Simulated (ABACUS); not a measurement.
# NbRu3 (Pm-3m) in ABACUS: reference runs

Aim: a first look at NbRu3 with PBEsol, on the cell as given and on a disturbed one.

Everything below comes from runs of ABACUS 3.10.1. Logs are shortened: lines on timing, memory, paths and dates and some standing lists are left out, and cuts for length are marked.

## 1. The crystal as given

It takes space group Pm-3m (No. 221, cubic). The conventional cell has a = 3.885 Å, b = 3.885 Å, c = 3.885 Å, α = 90.00°, β = 90.00°, γ = 90.00°. Ru (site symmetry 4/mmm) has 8 Ru at 2.75 Å and 4 Nb at 2.75 Å as nearest neighbours. Nb (site symmetry m-3m) is surrounded by 12 Ru at 2.75 Å.

The cell comes from a database or a generator and needn't be the stable form of this composition.

## 2. Single point, PBEsol

INPUT reads:

```
INPUT_PARAMETERS
suffix              NbRu3
calculation         scf
basis_type          pw
pseudo_dir          ./
symmetry            1
dft_functional      pbesol
ecutwfc             84
pseudo_rcut         7
nspin               1
nbands              38
ks_solver           dav
smearing_method     fd
smearing_sigma      0.00367493
scf_thr             1e-08
scf_nmax            100
mixing_type         broyden
mixing_beta         0.7
cal_force           1
cal_stress          1
out_chg             1
out_pot             2
out_elf             1
```

STRU reads:

```
ATOMIC_SPECIES
Ru 101.0700 Ru.upf
Nb 92.9064 Nb.upf

LATTICE_CONSTANT
1.8897261246

LATTICE_VECTORS
3.8851109900 0.0000000000 0.0000000000
0.0000000000 3.8851109900 0.0000000000
0.0000000000 0.0000000000 3.8851109900

ATOMIC_POSITIONS
Direct

Ru
0.0
3
0.5000000000 0.0000000000 0.5000000000 1 1 1
0.5000000000 0.5000000000 0.0000000000 1 1 1
0.0000000000 0.5000000000 0.5000000000 1 1 1

Nb
0.0
1
0.0000000000 0.0000000000 0.0000000000 1 1 1
```

KPT reads:

```
K_POINTS
0
Gamma
7 7 7 0 0 0
```

Potentials or basis: PseudoDojo NC SR 0.4.1 PBEsol standard, plane waves.

On the command line:

```
$ OMP_NUM_THREADS=1 mpirun -np 4 abacus > log
```

running log:

```text
ABACUS v3.10.1

               Atomic-orbital Based Ab-initio Computation at UStc

 ------------------------------------------------------------------------------------

 READING GENERAL INFORMATION
                           global_out_dir = OUT.NbRu3/
                           global_in_card = INPUT
                               pseudo_dir = ./
                              orbital_dir =
                                    DSIZE = 4
                                    GSIZE = 1

 READING UNITCELL INFORMATION
                                    ntype = 2
                  lattice constant (Bohr) = 1.88973
              lattice constant (Angstrom) = 1

 READING ATOM TYPE 1
                               atom label = Ru
                      L=0, number of zeta = 1
                      L=1, number of zeta = 1
                      L=2, number of zeta = 1
             number of atom for this type = 3

 READING ATOM TYPE 2
                               atom label = Nb
                      L=0, number of zeta = 1
                      L=1, number of zeta = 1
                      L=2, number of zeta = 1
             number of atom for this type = 1

                        TOTAL ATOM NUMBER = 4
DIRECT COORDINATES
    atom                   x                   y                   z     mag                  vx                  vy                  vz
taud_Ru1            0.5000000000        0.0000000000        0.5000000000  0.0000        0.0000000000        0.0000000000        0.0000000000
taud_Ru2            0.5000000000        0.5000000000        0.0000000000  0.0000        0.0000000000        0.0000000000        0.0000000000
taud_Ru3            0.0000000000        0.5000000000        0.5000000000  0.0000        0.0000000000        0.0000000000        0.0000000000
taud_Nb1            0.0000000000        0.0000000000        0.0000000000  0.0000        0.0000000000        0.0000000000        0.0000000000

                          Volume (Bohr^3) = 395.737
                             Volume (A^3) = 58.6421

 Lattice vectors: (Cartesian coordinate: in unit of a_0)
             +3.88511                  +0                  +0
                   +0            +3.88511                  +0
                   +0                  +0            +3.88511
 Reciprocal vectors: (Cartesian coordinate: in unit of 2 pi/a_0)
            +0.257393                  -0                  +0
                   -0           +0.257393                  -0
                   +0                  -0           +0.257393
 The esolver type has been set to : ksdft_pw

                PAO radial cut off (Bohr) = 7

 Read in pseudopotential file is Ru.upf
                     pseudopotential type = NC
          exchange-correlation functional = PBESOL
                 nonlocal core correction = 1
                        valence electrons = 16
                                     lmax = 2
                           number of zeta = 4
                     number of projectors = 6
                           L of projector = 0
[... 5 lines left out ...]
                PAO radial cut off (Bohr) = 7

 Read in pseudopotential file is Nb.upf
                     pseudopotential type = NC
          exchange-correlation functional = PBESOL
                 nonlocal core correction = 1
                        valence electrons = 13
                                     lmax = 2
                           number of zeta = 4
                     number of projectors = 6
                           L of projector = 0
                           L of projector = 0
                           L of projector = 1
                           L of projector = 1
                           L of projector = 2
                           L of projector = 2
     initial pseudo atomic orbital number = 40

 SETUP THE ELECTRONS NUMBER
            electron number of element Ru = 16
      total electron number of element Ru = 48
            electron number of element Nb = 13
      total electron number of element Nb = 13
            AUTOSET number of electrons:  = 61
                           occupied bands = 31
                                   NBANDS = 38
                                   NLOCAL = 36

%%%%%%%%%%%%%%%%%%%%%%%%%%%%%%%%%%%%%%%%%%%%%%%%%%%%%%%%%%%%%%%%%%%%%%%%%%%%%%%%%%%%%%%%%%%%%%%%%%%%%%%%%%
 Warning: the number of valence electrons in pseudopotential > 8 for Ru: [Kr] 4d7 5s1
 Warning: the number of valence electrons in pseudopotential > 5 for Nb: [Kr] 4d4 5s1
 Pseudopotentials with additional electrons can yield (more) accurate outcomes, but may be less efficient.
 If you're confident that your chosen pseudopotential is appropriate, you can safely ignore this warning.
%%%%%%%%%%%%%%%%%%%%%%%%%%%%%%%%%%%%%%%%%%%%%%%%%%%%%%%%%%%%%%%%%%%%%%%%%%%%%%%%%%%%%%%%%%%%%%%%%%%%%%%%%%

 SETUP THE PLANE WAVE BASIS
 energy cutoff for charge/potential (unit:Ry) = 336
            fft grid for charge/potential = [ 45, 45, 45 ]
                        fft grid division = [ 1, 1, 1 ]
        big fft grid for charge/potential = [ 45, 45, 45 ]
                                     nbxx = 24300
                                     nrxx = 24300

[... 64 lines left out ...]
                     BRAVAIS LATTICE NAME = 01. Cubic P (simple)
                                    ibrav = 1
                       right hand lattice = 1
                        ROTATION MATRICES = 48
                               nkstot_ibz = 20
K-POINTS REDUCTION ACCORDING TO SYMMETRY
     IBZ    DIRECT_X    DIRECT_Y    DIRECT_Z  WEIGHT  ibz2bz
       1  0.00000000  0.00000000  0.00000000  0.0029       0
       2  0.14285714  0.00000000  0.00000000  0.0175       1
       3  0.28571429  0.00000000  0.00000000  0.0175       2
       4  0.42857143  0.00000000  0.00000000  0.0175       3
       5  0.14285714  0.14285714  0.00000000  0.0350       8
       6  0.28571429  0.14285714  0.00000000  0.0700       9
[... 12 lines left out ...]
      19  0.42857143  0.28571429  0.42857143  0.0700     122
      20  0.42857143  0.42857143  0.42857143  0.0233     171

                               nkstot now = 20
[... K-POINTS DIRECT COORDINATES: 20 rows ...]

           k-point number in this process = 20
       minimum distributed K point number = 20
[... stars of the k points ...]

[... K-POINTS CARTESIAN COORDINATES: 20 rows ...]

[... K-POINTS DIRECT COORDINATES: 20 rows ...]

 SETUP PLANE WAVES FOR WAVE FUNCTIONS
     energy cutoff for wavefunc (unit:Ry) = 84
              fft grid for wave functions = [ 45, 45, 45 ]
                    number of plane waves = 6355
                         number of sticks = 421

 PARALLEL PW FOR WAVE FUNCTIONS
     PROC   COLUMNS(POT)             PW
        1            105           1589
        2            106           1590
        3            105           1589
        4            105           1587
 --------------- sum -------------------
        4            421           6355

 SETUP NONLOCAL PSEUDOPOTENTIALS IN PLANE WAVE BASIS
 Ru non-local projectors:
 projector 1 L=0
 projector 2 L=0
 projector 3 L=1
 projector 4 L=1
 projector 5 L=2
 projector 6 L=2
 Nb non-local projectors:
 projector 1 L=0
 projector 2 L=0
 projector 3 L=1
 projector 4 L=1
 projector 5 L=2
 projector 6 L=2
      TOTAL NUMBER OF NONLOCAL PROJECTORS = 72

 Init Non-Local PseudoPotential table :
 Init Non-Local-Pseudopotential done.

                                     npwx = 1312

 Make real space PAO into reciprocal space.
       max mesh points in Pseudopotential = 701
     dq(describe PAO in reciprocal space) = 0.01
                                    max q = 1104

 number of pseudo atomic orbitals for Ru is 4
WARNING: norm of atomic wavefunction # 3 of atomic type Ru is 0.99978, renormalized
WARNING: norm of atomic wavefunction # 4 of atomic type Ru is 0.992281, renormalized

 number of pseudo atomic orbitals for Nb is 4
WARNING: norm of atomic wavefunction # 3 of atomic type Nb is 0.997934, renormalized
WARNING: norm of atomic wavefunction # 4 of atomic type Nb is 0.98691, renormalized

 -------------------------------------------
 SELF-CONSISTENT
 -------------------------------------------
                                 init_chg = atomic

 PW ALGORITHM --------------- ION=   1  ELEC=   1--------------------------------
 Notice: Threshold on eigenvalues was too large.
 hsover_error=0.61 > DRHO=0.548011
 Origin diag ethr = 0.01
 New diag ethr = 0.000898379

 Density error is 0.551661291789
                          Error Threshold = 0.000898379372718
----------------------------------------------------------
     Energy           Rydberg                 eV
----------------------------------------------------------
 E_KohnSham     -730.5332998125      -9939.4154561929
 E_Harris       -742.2892350803      -10099.3631611533
 E_Fermi        1.6626461892         22.6214619316
----------------------------------------------------------
[... 87 lines left out ...]
 Density error is 3.82238242013e-09
                          Error Threshold = 3.48843853584e-10
----------------------------------------------------------
     Energy           Rydberg                 eV
----------------------------------------------------------
 E_KohnSham     -730.6864697151      -9941.4994396294
 E_KS(sigma->0) -730.6852982016      -9941.4835003708
 E_Harris       -730.6857465538      -9941.4896005149
 E_band         -18.1863773784       -247.4383583251
 E_one_elec     -125.3269436831      -1705.1605470154
 E_Hartree      105.4533740497       1434.7667604014
 E_xc           -127.8077282209      -1738.9133522390
 E_Ewald        -583.0028288339      -7932.1604222592
 E_entropy(-TS) -0.0023430270        -0.0318785171
 E_descf        0.0000000000         0.0000000000
 E_exx          0.0000000000         0.0000000000
 E_Fermi        1.5927556694         21.6705526261
----------------------------------------------------------

 charge density convergence is achieved
 final etot is -9941.4994396 eV
 EFERMI = 21.670552626 eV
The vacuum level is 18.211265128 eV

 STATE ENERGY(eV) AND OCCUPATIONS    NSPIN == 1
 1/20 kpoint (Cartesian) = 0.0000 0.0000 0.0000 (1293 pws)
       1       -50.7725     0.00583090
       2       -50.6386     0.00583090
       3       -50.6386     0.00583090
       4       -32.9974     0.00583090
       5       -21.0367     0.00583090
       6       -21.0367     0.00583090
[... 230 lines left out ...]
      37        25.3980    5.88996e-34
      38        25.6500    3.80878e-36

[... levels at 14 further k points ...]

------------------------------------------------------------------------------------------
 TOTAL-FORCE (eV/Angstrom)
------------------------------------------------------------------------------------------
                       Ru1         0.0000000000         0.0000000000         0.0000000000
                       Ru2         0.0000000000         0.0000000000         0.0000000000
                       Ru3         0.0000000000         0.0000000000         0.0000000000
                       Nb1         0.0000000000         0.0000000000         0.0000000000
------------------------------------------------------------------------------------------

----------------------------------------------------------------
 TOTAL-STRESS (KBAR)
----------------------------------------------------------------
       -70.0085153143        -0.0000000000         0.0000000000
        -0.0000000000       -70.0085153143         0.0000000000
         0.0000000000         0.0000000000       -70.0085153143
----------------------------------------------------------------
 TOTAL-PRESSURE: -70.008515 KBAR

 --------------------------------------------
 !FINAL_ETOT_IS -9941.4994396294114267 eV
 --------------------------------------------
```

It took 13 s on 4 MPI ranks of Intel Xeon 6975P-C (Granite Rapids), shared host; peak memory 0.32 GiB.

Results:

```yaml
Free_energy: -9941.4994 eV
Pressure: -7.0 GPa
Band_gap_on_the_k_mesh: none (metal or under the smearing width)
```

Levels at points of the mesh, in eV from the Fermi level:
```tsv
k point	band 28	band 29	band 30	band 31	band 32	band 33	band 34	band 35
(0.00, 0.00, 0.00)	0.43	1.74	2.24	2.24	2.24	3.58	3.58	3.88
```

## 3. Single point, PBEsol (atoms moved at random, drawn with an rms of 0.05 Å)

Changes to INPUT since step 2:

```diff
@@ -20,4 +20,2 @@
 cal_stress          1
-out_chg             1
-out_pot             2
-out_elf             1
+kpar                4
```

STRU reads:

```
ATOMIC_SPECIES
Ru 101.0700 Ru.upf
Nb 92.9064 Nb.upf

LATTICE_CONSTANT
1.8897261246

LATTICE_VECTORS
3.8851109900 0.0000000000 0.0000000000
0.0000000000 3.8851109900 0.0000000000
0.0000000000 0.0000000000 3.8851109900

ATOMIC_POSITIONS
Direct

Ru
0.0
3
0.4979980000 -0.0007650000 0.4983190000 1 1 1
0.5052640000 0.5075050000 -0.0105570000 1 1 1
-0.0059080000 0.4974870000 0.4895130000 1 1 1

Nb
0.0
1
0.0013050000 -0.0224780000 -0.0030360000 1 1 1
```

KPT is that of step 2.

Potentials or basis: PseudoDojo NC SR 0.4.1 PBEsol standard, plane waves.

On the command line:

```
$ OMP_NUM_THREADS=1 mpirun -np 4 abacus > log
```

running log:

```text
ABACUS v3.10.1

               Atomic-orbital Based Ab-initio Computation at UStc

 ------------------------------------------------------------------------------------

 READING GENERAL INFORMATION
                           global_out_dir = OUT.NbRu3/
                           global_in_card = INPUT
                               pseudo_dir = ./
                              orbital_dir =
                                    DSIZE = 4
                                    GSIZE = 1

 READING UNITCELL INFORMATION
                                    ntype = 2
                  lattice constant (Bohr) = 1.88973
              lattice constant (Angstrom) = 1

 READING ATOM TYPE 1
                               atom label = Ru
                      L=0, number of zeta = 1
                      L=1, number of zeta = 1
                      L=2, number of zeta = 1
             number of atom for this type = 3

 READING ATOM TYPE 2
                               atom label = Nb
                      L=0, number of zeta = 1
                      L=1, number of zeta = 1
                      L=2, number of zeta = 1
             number of atom for this type = 1

                        TOTAL ATOM NUMBER = 4
DIRECT COORDINATES
[... 374 lines left out ...]
 E_KS(sigma->0) -730.6815547399      -9941.4325679612
 E_Harris       -730.6831017744      -9941.4536164460
 E_band         -18.1867562539       -247.4435131902
 E_one_elec     -125.9291382229      -1713.3538240613
 E_Hartree      105.7617512368       1438.9624472796
 E_xc           -127.8199470474      -1739.0795979033
 E_Ewald        -582.6929804276      -7927.9447184181
 E_entropy(-TS) -0.0024805575        -0.0337497160
 E_descf        0.0000000000         0.0000000000
 E_exx          0.0000000000         0.0000000000
 E_Fermi        1.5926271239         21.6688036739
----------------------------------------------------------

 charge density convergence is achieved
 final etot is -9941.4494428 eV
 EFERMI = 21.668803674 eV

 STATE ENERGY(eV) AND OCCUPATIONS    NSPIN == 1
 1/43 kpoint (Cartesian) = 0.0000 0.0000 0.0000 (5137 pws)
       1       -50.7718     0.00583090
       2       -50.6379     0.00583090
       3       -50.6362     0.00583090
       4       -32.9833     0.00583090
       5       -21.0382     0.00583090
       6       -21.0369     0.00583090
[... 230 lines left out ...]
      37        25.8047    1.38823e-38
      38        26.3330    3.58469e-43

[... levels at 37 further k points ...]

------------------------------------------------------------------------------------------
 TOTAL-FORCE (eV/Angstrom)
------------------------------------------------------------------------------------------
                       Ru1         0.0266823938         0.1171770235        -0.1932990466
                       Ru2        -0.2594499783        -0.6221439686         0.1232704413
                       Ru3         0.2129729120        -0.2310897204         0.1583037718
                       Nb1         0.0197946725         0.7360566655        -0.0882751665
------------------------------------------------------------------------------------------

----------------------------------------------------------------
 TOTAL-STRESS (KBAR)
----------------------------------------------------------------
       -62.8099767748         2.0964895348        -0.2142668727
         2.0964895348       -62.7384592893        -3.2980177237
        -0.2142668727        -3.2980177237       -62.8435596977
----------------------------------------------------------------
 TOTAL-PRESSURE: -62.797332 KBAR

 --------------------------------------------
 !FINAL_ETOT_IS -9941.4494428191683255 eV
 --------------------------------------------
```

stdout:

```text
ABACUS
v3.10.1

               Atomic-orbital Based Ab-initio Computation at UStc

[... 39 lines left out ...]
----------------------------------------------------------------
 TOTAL-STRESS (KBAR)
----------------------------------------------------------------
       -62.8099767748         2.0964895348        -0.2142668727
         2.0964895348       -62.7384592893        -3.2980177237
        -0.2142668727        -3.2980177237       -62.8435596977
----------------------------------------------------------------
 TOTAL-PRESSURE: -62.797332 KBAR
```

Wall time 1.9 min (4 MPI ranks of Intel Xeon 6975P-C (Granite Rapids), shared host); peak memory 1 GiB.

Results:

| Property | Result |
| --- | --- |
| Free energy | -9941.4494 eV |
| Pressure | -6.3 GPa |
| Largest force | 0.742 eV/Å |
| Band gap on the k mesh | none (metal or under the smearing width) |

Forces in eV/Å, atoms in the order of the input:
```
Ru   0.027  0.117 -0.193
Ru  -0.259 -0.622  0.123
Ru   0.213 -0.231  0.158
Nb   0.020  0.736 -0.088
```
